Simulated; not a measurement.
Set up this calculation, as the native input.

| Quantity | Value |
| --- | --- |
| Task | relaxation of cell and atoms |
| Functional | BLYP |
| Dispersion | D4 |
| Potentials or basis | built-in PAW |
| Cutoff | 420 eV (not typed: the program's choice for these potentials) |
| k mesh | 8 × 8 × 5 |
| Occupations | fermi-dirac, width 0.05 eV |
| Spin | no spin polarisation |

CaSi2:

```
Ca Si
1.0
     3.85000    0.00000    0.00000
    -1.92500    3.33420    0.00000
     0.00000    0.00000    5.20000
Ca Si
1 2
Direct
  0.00000 0.00000 0.00000
  0.66667 0.33333 0.60000
  0.33333 0.66667 0.40000
```

Measurements of this composition are mostly on another form, of space group No. 166.

One way to write it, as run:

input.yaml

```yaml
crystal:
  lattice:
    - [3.85, 0.0, 0.0]
    - [-1.925, 3.3341978046, 0.0]
    - [0.0, 0.0, 5.2]
  atoms:
    - { symbol: Ca, position: [0.0, 0.0, 0.0] }
    - { symbol: Si, position: [0.6666666667, 0.3333333333, 0.6] }
    - { symbol: Si, position: [0.3333333333, 0.6666666667, 0.4] }
hamiltonian:
  xc: blyp
  pseudopotentials: { kind: paw }
  dispersion: d4
kpoints:
  mp_grid: { grid: [8, 8, 5] }
scf:
  occupations: { method: fermi_dirac, width: 0.05 }
output:
  forces: true
  stress: true
  eigenvalues: true
relax:
  f_tol: 0.01
  max_steps: 40
  cell: { stress_tol: 0.05 }
```

Potentials or basis: built-in PAW.

Run with:

```sh
$ dft run input.yaml --threads 2 --pin off --max-ram 5632MiB --backend cpu --events-out ev --progress --plain --runs-dir out
```

Results of the run:

The relaxed volume is 21.21 Å³/atom, the relaxed cell is a = 3.871 Å, b = 3.871 Å, c = 4.903 Å, α = 90.00°, β = 90.00°, γ = 120.00° and the space group after relaxing (to 0.05 Å) is P-3m1 (No. 164). The energy gained by relaxing is 29.2 meV/atom. The ionic steps are 7. The pressure after relaxing is 0.0 GPa. The band gap on the k mesh is none (metal or under the smearing width).

Caveat: the plane-wave basis is chosen anew once the cell has moved, so the energies of steps on either side of that aren't comparable; pairwise dispersion overbinds metals, which lowers pressure and volume; the PAW data sets come from PBE, with cores solved anew for the run's functional, which leaves a small shift of forces and pressure.

Wall time 15 s on 2 threads of Arm Neoverse N1, with other jobs on the host, peak memory 0.41 GiB.
